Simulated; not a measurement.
# AlP: independent-particle optics

How does AlP absorb light if electrons and holes don't interact? Plan: HSE06 for the gap; optics with PBE on 6×6×6; optics with r2SCAN on 6×6×6; optics with PBE and scissors to the HSE06 gap on 6×6×6.

The COD entry's cell or inner coordinates are ideal or old and differ from later refinements, so a difference from it is no clean test against experiment.

Program: the unnamed code. Level of theory: plane waves, PAW; no local fields, no excitons. These are calculated values, not measurements.

1 further run of the same task is left out (it didn't finish). Runs told in other sessions of the task aren't counted.

**Experimental background.**

From a printed reference work, textbook, for a bulk crystal of AlP: high-frequency dielectric constant 7.56.

How close the calculation comes is told below.

## Step 1: Starting point

The structure is cubic, space group F-43m (No. 216). Conventional cell: a = 5.479 Å, b = 5.479 Å, c = 5.479 Å, α = 90.00°, β = 90.00°, γ = 90.00°. Al (site symmetry -43m) has 4 P at 2.37 Å in its first shell of neighbours. P (site symmetry -43m) has 4 Al at 2.37 Å in its first shell of neighbours.

As a file:

```
Al P
1.0
     0.00000    2.73926    2.73926
     2.73926    0.00000    2.73926
     2.73926    2.73926    0.00000
Al P
1 1
Cartesian
  0.0000 0.0000 0.0000
  1.3696 1.3696 1.3696
```

Cell and atoms come from an earlier r2SCAN relaxation.

## Step 2: HSE06 levels at special points

input.yaml reads:

```yaml
crystal:
  lattice:
    - [0.0, 2.7392607946, 2.7392607946]
    - [2.7392607946, 0.0, 2.7392607946]
    - [2.7392607946, 2.7392607946, 0.0]
  atoms:
    - { symbol: Al, position: [0.0, 0.0, 0.0] }
    - { symbol: P, position: [0.25, 0.25, 0.25] }
kpoints:
  mp_grid: { grid: [4, 4, 4] }
  band_path:
    path:
      - [0.0, 0.0, 0.0]
      - [-0.5, -0.5, 0.0]
      - [-0.375, -0.375, 0.25]
      - [-0.375, 0.0, 0.375]
      - [0.0, 0.0, 0.5]
      - [-0.5, -0.25, 0.25]
      - [0.0, 0.5, 0.5]
    npoints: 1
hamiltonian:
  xc: hse06
scf:
  occupations: { method: fixed }
  n_extra_bands: 4
output:
  forces: true
  stress: true
  eigenvalues: true
```

Launch:

```bash
> dft run input.yaml --threads 4 --pin off --max-ram 3686MiB --backend cpu --events-out ev --progress --plain --runs-dir out
```

The program printed:

```text
Warning: output.stress: scf.convergence.dr2_threshold = 1e-7 eV (the SCF's general default) is looser than the 2e-10 eV advised for a printed stress (1e-10 eV for each atom of the cell: 2). What an SCF threshold leaves in a stress goes as its square root, and in the free energy as the threshold itself, and one threshold admits the most on a small cell: of the crystals measured, under no hybrid functional and no lock of the moments, on runs that ended without the residual-converged pass, on stresses that held no estimate of that error, the worst erred by over 100 MPa in a component at 1e-7 eV an atom and by under 5 at 1e-10. Set scf.convergence.dr2_threshold to 2e-10 eV or tighter. The threshold is an SCF's pass mark: one that does not reach it within its budget of iterations ends unconverged, or closes short of it on a stop that the run arms, and scf.convergence.dr2_threshold's page says what that costs each kind of run
Warning: output.stress: scf.exx.energy_threshold = 1e-6 eV is looser than the 2e-8 eV advised for a stress under a hybrid functional (1e-8 eV for each atom of the cell: 2). Every SCF of the exchange loop can meet its threshold on dr2 while the loop round them stops early: no threshold on dr2 bounds what that leaves in the stress. Set scf.exx.energy_threshold to 2e-8 eV or tighter. The threshold is the loop's pass mark: a loop that does not reach it within its budget of cycles ends unconverged, and scf.exx.energy_threshold's page has the law
Warning: RAYON_NUM_THREADS=4 ignored (pool sized by the plan → 4); use --threads N
scf.n_extra_bands = 4 over 4 filled bands (N_el = 8.0): the run solves 8 bands
Engine: dft, aarch64-unknown-linux-gnu
Pseudopotentials: kind: paw
Pseudopotential: Al, paw, valence charge 3, recommended cutoff 420 eV (normal), Al.paw
Pseudopotential: P, paw, valence charge 5, recommended cutoff 420 eV (normal), P.paw
Functional definition: HSE06
  parameter a = 0.25
  parameter omega = 0.11/bohr
  exchange = pbe_x - a*pbe_x_sr(omega) + a*exact_x_sr(omega)
  correlation = pbe_c
davidson cushion auto → on  (no smearing: the cushion is to keep the highest requested band from converging to the state above it; pin scf.eigensolver.cushion to override)
Crystal: 2 atoms, lattice volume = 41.108 Å³
Basis set: ecut = 420 eV, 821 PW (Γ), exchange–correlation on 54×54×54 points (8 copies of the dense FFT grid, shifted against one another)
Bands: 8, of which v1, the nominal top of the filled ones, is band 4 counted from 1 (3 counted from 0)
Symmetry: 24 space group operations
Space group: F-43m (ITA 216), of the structure as read, at distance tolerance 3.5e-5 Å
k-points: 8 of 64 (time reversal used)
Non-local potential: Al, projectors of the file, l = 0: 2, l = 1: 2, l = 2: 1
Non-local potential: P, projectors of the file, l = 0: 2, l = 1: 2, l = 2: 2
PAW form: soft (Blöchl's): semilocal exchange-correlation on the pseudo side does not see the compensation charge
PAW frozen core: Al, regenerated for the run's functional, and the local potential with it (the file was generated under x = pbe(κ = 0.804, μ = 0.2195149727645171), c = pbe(β = 0.06672455060314922))
PAW frozen core: P, regenerated for the run's functional, and the local potential with it (the file was generated under x = pbe(κ = 0.804, μ = 0.2195149727645171), c = pbe(β = 0.06672455060314922))
PAW one-centre angular grid: Al, 110 points (default); XC on 64 Gauss nodes
PAW one-centre angular grid: P, 110 points (default); XC on 64 Gauss nodes
Initial density: superposition of atomic densities (neutral atoms: chi_scale 0, normalization atom), corrected by the library's trained network
Initial wavefunctions: pseudopotential atomic-orbital guess
Functional: x = pbe(κ = 0.804, μ = 0.2195149727645171), c = pbe(β = 0.06672455060314922), warm-up for x = pbe(κ = 0.804, μ = 0.2195149727645171) + 0.25 (exact − pbe) at short range (hse, ω = 0.20786987370883472 Å⁻¹), c = pbe(β = 0.06672455060314922); HSE06 as pw.x's `hse` composes it (authors' and Libxc's form: `xc: wpbeh`)
SCF iter   1: F=—  HF=-1294.339718 eV  |F-HF|=—  |Δ(HF+E_count)|=         —  Δρ=6.71e-4  dr2=1.11e-4  ethr=1.77e-3  ⟨swp⟩=2.0  Hψ=525  notcnv=0
preconditioner: auto → none  [insulator: Δε(μ)=1.577 eV  Ē_g=9.874 eV  n_scr=8 (ndim 8)  ℏωp=16.4 eV  f_vac=0.000]
SCF iter   2: F=-1294.339848 eV  HF=-1294.339814 eV  |F-HF|=3.41e-5  |Δ(HF+E_count)|=   9.63e-5  Δρ=3.34e-4  dr2=1.79e-5  ethr=1.38e-6  ⟨swp⟩=4.2  Hψ=231  notcnv=0  defer=2
SCF 1 stopped early in 2 iterations: F = -1294.339848 eV  dr2 = 1.79e-5
Initial density: handed on by an earlier stage of this run
Initial wavefunctions: those handed on with the density
Functional: x = pbe(κ = 0.804, μ = 0.2195149727645171) + 0.25 (exact − pbe) at short range (hse, ω = 0.20786987370883472 Å⁻¹), c = pbe(β = 0.06672455060314922); HSE06 as pw.x's `hse` composes it (authors' and Libxc's form: `xc: wpbeh`)
Exchange kernel: α = 0.2500, screened, ω = 0.2079 Å⁻¹, Wigner–Seitz truncation, v(0) = 1021.9718 eV·Å³, q-mesh 4×4×4, nearest image of the exchange supercell L = 15.50 Å, pair-density grid 15×15×15, without the augmentation charges, whose exchange is taken in its separable form by FFT convolution over the k-point mesh (sized by the pseudopotential files, 24×24×24 at the most), smooth part of the exact exchange by density-matrix convolution
Frozen-core exchange: fock
SCF iter   1: F=—  HF=-1295.361587 eV  |F-HF|=—  |Δ(HF+E_count)|=         —  Δρ=2.62e-3  dr2=2.32e-3  ethr=2.24e-6  ⟨swp⟩=6.6  Hψ=377  notcnv=0
preconditioner: auto → none  [insulator: Δε(μ)=2.261 eV  Ē_g=11.305 eV  n_scr=8 (ndim 8)  ℏωp=16.4 eV  f_vac=0.000]
SCF iter   2: F=—  HF=-1295.360618 eV  |F-HF|=—  |Δ(HF+E_count)|=   9.69e-4  Δρ=1.23e-3  dr2=5.99e-4  ethr=2.24e-6  ⟨swp⟩=3.8  Hψ=232  notcnv=0
SCF iter   3: F=—  HF=-1295.362337 eV  |F-HF|=—  |Δ(HF+E_count)|=   1.72e-3  Δρ=3.98e-4  dr2=6.90e-5  ethr=2.24e-6  ⟨swp⟩=3.4  Hψ=216  notcnv=0
iter 4 solved again at ethr=1.18e-8 eV; its pass at ethr=7.65e-7 eV (dr2=9.41e-7 eV) is discarded
SCF iter   4: F=—  HF=-1295.362317 eV  |F-HF|=—  |Δ(HF+E_count)|=   2.02e-5  Δρ=5.15e-5  dr2=4.34e-6  ethr=1.18e-8  ⟨swp⟩=4.1  Hψ=412  notcnv=0
SCF iter   5: F=-1295.362342 eV  HF=-1295.362343 eV  |F-HF|=9.02e-7  |Δ(HF+E_count)|=   2.59e-5  Δρ=6.22e-5  dr2=1.53e-6  ethr=1.18e-8  ⟨swp⟩=3.9  Hψ=244  notcnv=0
SCF 2 stopped early in 5 iterations: F = -1295.362342 eV  dr2 = 1.53e-6
hybrid outer 1: dexx = +2.161e-3 eV, tail = 4.08e-6 eV
Exchange kernel: α = 0.2500, screened, ω = 0.2079 Å⁻¹, Wigner–Seitz truncation, v(0) = 1021.9718 eV·Å³, q-mesh 4×4×4, nearest image of the exchange supercell L = 15.50 Å, pair-density grid 15×15×15, without the augmentation charges, whose exchange is taken in its separable form by FFT convolution over the k-point mesh (sized by the pseudopotential files, 24×24×24 at the most), smooth part of the exact exchange by density-matrix convolution
Frozen-core exchange: fock
SCF iter   1: F=—  HF=-1295.362355 eV  |F-HF|=—  |Δ(HF+E_count)|=         —  Δρ=1.78e-5  dr2=1.96e-7  ethr=2.55e-7  ⟨swp⟩=2.1  Hψ=162  notcnv=0
preconditioner: auto → none  [insulator: Δε(μ)=2.293 eV  Ē_g=11.313 eV  n_scr=8 (ndim 8)  ℏωp=16.4 eV  f_vac=0.000]
SCF iter   2: F=-1295.362355 eV  HF=-1295.362355 eV  |F-HF|=4.26e-10  |Δ(HF+E_count)|=   2.73e-8  Δρ=3.65e-6  dr2=3.80e-9  ethr=1.77e-9  ⟨swp⟩=4.0  Hψ=233  notcnv=0
SCF 3 converged in 2 iterations: F = -1295.362355 eV  dr2 = 3.80e-9
  Residual-converged pass: ⟨swp⟩=3.1  Hψ=157  notcnv=0  max |occ|·‖R‖ = 1.9e-6 eV (tolerance 2.4e-6 eV)  dr2=3.85e-9  dr2_onsite=8.16e-11  max |Δocc| = 0.0e0
hybrid outer 2: dexx = +2.163e-8 eV, tail = 8.00e-9 eV, Δε = 1.58e-3 eV (about 1.30e-4 eV left of the loop's levels)
NSCF: frozen V_eff on 7 k-points
hybrid SCF converged: 2 outer / 7 inner (+2 warm-up), last move |dexx| = 2.16e-8 eV, tail = 8.00e-9 eV
Stability not checked: this state was not tested for a lower state beside it, because the functional holds exact exchange (a hybrid, or Hartree-Fock), whose exchange loop this test does not read (fock_operator; see scf.lower_state_search)
Free energy (F): -1295.362355 eV
Frozen-core exchange: fock
Harris-Foulkes:  -1295.362355 eV  (|F-HF|=4.26e-10)
Internal energy: -1295.362355 eV  (E = F + TS)
E sigma→0 (E₀):  -1295.362355 eV
Fermi energy:    4.490162 eV
--- Per-component energies (eV) ---
  E_band       = -2.838933
  E_kinetic    = 94.068506
  E_local      = -82.767005  (includes V_loc(G=0)·N_el)
  E_nonlocal   = 43.727387
  E_hartree    = 25.491251
  E_xc         = -83.011003
  E_vxc        = -73.585618  (∫ρ·V_xc dr)
  E_exx        = -11.876688  (= α·E_x^exact, valence–valence)
  E_paw        = -1044.394354  (= ΣΔE_a)
  E_vpaw       = -11.511386  (= ΣTr[D̂ρ^β])
  E_aug_tail   = 0.000001  (compensation charges beyond the density's cutoff)
  E_ewald      = -236.479949
  E_core_change = -0.120500  (= ΣΔE_core)
  E_smearing   = -0.000000  (= −TS)
  E_closure    = -0.000000  (closes the sum)
  Σ components = -1295.362355   (vs F -1295.362355, Δ=0.00e0)
--- Forces (eV/Å), atoms counted from 1 ---
  atom   1  Al     0.00000000    -0.00000000     0.00000000
  atom   2  P     -0.00000000     0.00000000    -0.00000000
  max |Σ_I F_I| component: 7.40e-17 eV/Å
--- Stress (GPa, compression-positive) ---
        0.233891      -0.000000      -0.000000
       -0.000000       0.233891       0.000000
       -0.000000       0.000000       0.233891
  P = ⅓ Tr σ = 0.2339 GPa (2.339 kbar)
--- Band table (eV; the first three rows and the last of 8) ---
  k-point 0: bands = ["-8.1814", "4.4902", "4.4902", "4.4902", "8.6750", "9.9824", "9.9824", "9.9824"]
  k-point 1: bands = ["-7.4623", "1.0721", "4.0159", "4.0159", "8.6821", "10.6012", "10.6012", "12.4579"]
  k-point 2: bands = ["-6.3453", "-1.5380", "3.6597", "3.6597", "8.1364", "10.2345", "10.2345", "13.7583"]
  k-point 7: bands = ["-5.5660", "-0.8744", "1.0785", "1.4928", "9.6363", "11.4881", "11.5633", "11.8953"]
```

Wall time 6.6 s (4 threads of Arm Neoverse V1, shared host); peak memory 0.49 GiB.

HSE06 puts the least direct gap over the mesh and the named points at 4.185 eV, and the least gap at 2.292 eV.

## Step 3: Optics, PBE

input.yaml reads:

```yaml
crystal:
  lattice:
    - [0.0, 2.7392607946, 2.7392607946]
    - [2.7392607946, 0.0, 2.7392607946]
    - [2.7392607946, 2.7392607946, 0.0]
  atoms:
    - { symbol: Al, position: [0.0, 0.0, 0.0] }
    - { symbol: P, position: [0.25, 0.25, 0.25] }
kpoints:
  mp_grid: { grid: [6, 6, 6] }
hamiltonian:
  xc: pbe
scf:
  occupations: { method: fixed }
output:
  optics:
    e_range: [0, 13]
    de: 0.05
    sigma: 0.1
    bands: { spectra_wanted_up_to: 13 }
```

Launch:

```bash
> dft run input.yaml --threads 4 --pin off --max-ram 3686MiB --backend cpu --events-out ev --progress --plain --runs-dir out
```

The program printed:

```text
Warning: RAYON_NUM_THREADS=4 ignored (pool sized by the plan → 4); use --threads N
[... 4 set-up lines as earlier in the session ...]
Functional definition: PBE
  parameter kappa = 0.804
  parameter beta = 0.06672455060314922
  exchange = pbe_x(kappa = kappa, mu = beta*pi^2/3)
  correlation = pbe_c(beta = beta)
Crystal: 2 atoms, lattice volume = 41.108 Å³
Basis set: ecut = 420 eV, 821 PW (Γ)
Bands: 8, of which v1, the nominal top of the filled ones, is band 4 counted from 1 (3 counted from 0)
[... 2 set-up lines as earlier in the session ...]
k-points: 16 of 216 (time reversal used)
[... 7 set-up lines as earlier in the session ...]
Functional: x = pbe(κ = 0.804, μ = 0.2195149727645171), c = pbe(β = 0.06672455060314922)
SCF iter   1: F=—  HF=-1294.433152 eV  |F-HF|=—  |Δ(HF+E_count)|=         —  Δρ=1.08e-3  dr2=7.63e-4  ethr=1.77e-3  ⟨swp⟩=5.3  Hψ=937  notcnv=0  defer=28
preconditioner: auto → none  [insulator: Δε(μ)=1.586 eV  Ē_g=9.922 eV  n_scr=8 (ndim 8)  ℏωp=16.4 eV  f_vac=0.000  ε∞_Penn≈3.7]
SCF iter   2: F=—  HF=-1294.432942 eV  |F-HF|=—  |Δ(HF+E_count)|=   2.10e-4  Δρ=3.44e-4  dr2=3.73e-5  ethr=9.54e-6  ⟨swp⟩=2.9  Hψ=362  notcnv=0  defer=29
SCF iter   3: F=—  HF=-1294.432991 eV  |F-HF|=—  |Δ(HF+E_count)|=   4.90e-5  Δρ=1.38e-4  dr2=4.72e-6  ethr=4.66e-7  ⟨swp⟩=2.1  Hψ=188  notcnv=0  defer=27
SCF iter   4: F=—  HF=-1294.433000 eV  |F-HF|=—  |Δ(HF+E_count)|=   8.65e-6  Δρ=2.39e-5  dr2=3.89e-7  ethr=5.91e-8  ⟨swp⟩=2.3  Hψ=190  notcnv=0  defer=21
SCF iter   5: F=—  HF=-1294.433000 eV  |F-HF|=—  |Δ(HF+E_count)|=   7.56e-8  Δρ=4.92e-6  dr2=1.56e-8  ethr=4.86e-9  ⟨swp⟩=2.4  Hψ=190  notcnv=0  defer=18
SCF iter   6: F=—  HF=-1294.433000 eV  |F-HF|=—  |Δ(HF+E_count)|=   3.74e-9  Δρ=1.89e-6  dr2=2.29e-9  ethr=1.95e-10  ⟨swp⟩=2.4  Hψ=171  notcnv=0  defer=18
SCF iter   7: F=-1294.433000 eV  HF=-1294.433000 eV  |F-HF|=2.27e-12  |Δ(HF+E_count)|=  4.79e-10  Δρ=1.32e-7  dr2=8.08e-12  ethr=1.00e-12  ⟨swp⟩=5.3  Hψ=853  notcnv=0
SCF 1 converged in 7 iterations: F = -1294.433000 eV  dr2 = 8.08e-12
NSCF: frozen V_eff on 16 k-points
Optics k sum: 0 of 16 k-points
[...]
NSCF: frozen V_eff on 1 k-points
NSCF: frozen V_eff on 1 k-points
output.optics: what the bands over the 16 summed would add to eps1, eps2 and the energy-loss function is held between a lower and an upper bound (7 Lanczos steps). eps1, eps2 and their loss function (loss_summed_bands) are given on every row as the summed bands alone make them. Along an axis, on a row where the two bounds hold the loss function to about 1 % of the greater of itself and 0.5 % of |1/eps|, its cell (loss_completed) is given, with the completed eps1 and eps2 that it is formed of (a cell that is left empty reads nan in the table and null in the record). The two bounds hold it so along every axis on all 261 rows up to 13.000 eV. The run works to bound the rows up to 13.000 eV and no higher ones: a peak of the loss function over that energy may be left empty with no warning. To have the run work for it, set output.optics.bands.spectra_wanted_up_to to a higher energy. perfect_screening_sum, loss_f_sum_n_eff and, beside carriers, perfect_screening_limit are those of loss_summed_bands: over the bounded function the two sums would run over rows that are not all bounded, and lack what the bands left out lay past the top of the energy grid. Bounded is said of the bands left out alone, which are those that the basis at basis.ecutwfc holds: it says nothing of that cutoff, of the k-point mesh, of what the sum inside its cells errs by (eps2_relative_error), of the factors of all_electron_strengths, nor of how far the SCF is converged. The bands left out are taken at the k-points, and what their mean over the points' cells stands off that by is in neither bound: the run's estimate of it, which the test of a row counts in, is 0.02 % of |eps| at the most among the values given; where the mean stood off by over 0.5 % the points' spread read 0.1 to 3 times that
SCF converged after 7 iterations
Free energy (F): -1294.433000 eV
Harris-Foulkes:  -1294.433000 eV  (|F-HF|=2.27e-12)
Internal energy: -1294.433000 eV  (E = F + TS)
E sigma→0 (E₀):  -1294.433000 eV
Fermi energy:    4.951929 eV
--- Per-component energies (eV) ---
  E_band       = 4.290630
  E_kinetic    = 93.661267
  E_local      = -83.009458  (includes V_loc(G=0)·N_el)
  E_nonlocal   = 44.566921
  E_hartree    = 25.202162
  E_xc         = -101.480022
  E_vxc        = -89.983349  (∫ρ·V_xc dr)
  E_paw        = -1036.893921  (= ΣΔE_a)
  E_vpaw       = -11.349056  (= ΣTr[D̂ρ^β])
  E_aug_tail   = 0.000001  (compensation charges beyond the density's cutoff)
  E_ewald      = -236.479949
  E_smearing   = -0.000000  (= −TS)
  E_closure    = -0.000000  (closes the sum)
  Σ components = -1294.433000   (vs F -1294.433000, Δ=0.00e0)
--- Band table (eV; the first three rows and the last of 16) ---
  k-point 0: bands = ["-6.4904", "4.9519", "4.9519", "4.9519", "8.1721", "9.4982", "9.4982", "9.4982"]
  k-point 1: bands = ["-6.1911", "3.0902", "4.7124", "4.7124", "8.5321", "9.9274", "9.9274", "10.5588"]
  k-point 2: bands = ["-5.4130", "0.6484", "4.3446", "4.3446", "7.9681", "9.9851", "9.9851", "12.8307"]
  k-point 15: bands = ["-4.1486", "-0.0576", "2.0804", "2.3210", "8.2700", "9.2472", "12.5580", "12.8990"]
```

It took 2.1 s on 4 threads of Arm Neoverse V1, shared host; peak memory 0.41 GiB.

From the head of optics.tsv:

```
# eps_inf(xx yy zz) = 8.724722 8.724722 8.724722
# eps_inf_bands = all
# eps_inf_summed_bands(xx yy zz) = 8.712456 8.712456 8.712456
# eps_inf_completed(xx yy zz) = 8.724722 8.724722 8.724722
# eps2_relative_error = 0.0035
# eps_inf_relative_error = 0.0038
# f_sum_n_eff(xx yy zz) = 6.960628 6.960628 6.960628 of n_electrons = 8.000000
# n_bands = 16
# n_bands_set_by = photon_energy
# valid_up_to_ev = 18.111579
# least_direct_gap_ev = 3.220131e0 at k(fractional) = 0.000000 0.000000 0.000000, k_point = 0, channel = 0, bands = 3 4 (counted from 0)
```

The dielectric function from optics.tsv (isotropic), one row in 7 (narrow peaks fall between the rows):

```csv
E (eV),ε₂ xx,ε₁ xx
3.05,0.00,14.85
3.40,0.55,19.67
3.75,10.47,26.02
4.10,20.37,24.30
4.45,39.03,11.86
4.80,20.49,-8.71
5.15,12.87,-4.09
5.50,18.46,-2.48
5.85,11.09,-7.76
6.20,8.32,-6.37
6.55,6.62,-6.12
6.90,5.28,-5.38
7.25,4.34,-4.85
7.60,3.61,-4.15
7.95,3.15,-3.99
8.30,2.57,-3.56
8.65,2.34,-3.06
9.00,1.99,-3.05
9.35,1.60,-2.67
9.70,1.38,-2.39
10.05,1.20,-2.18
10.40,1.01,-2.00
10.75,0.81,-1.79
11.10,0.65,-1.57
11.45,0.54,-1.32
11.80,0.54,-1.14
12.15,0.48,-1.02
12.50,0.45,-0.90
12.85,0.36,-0.80
```

Tallest peaks of ε₂: 40.4 at 4.50 eV, 18.5 at 5.50 eV.

[end of part 1 of 2]
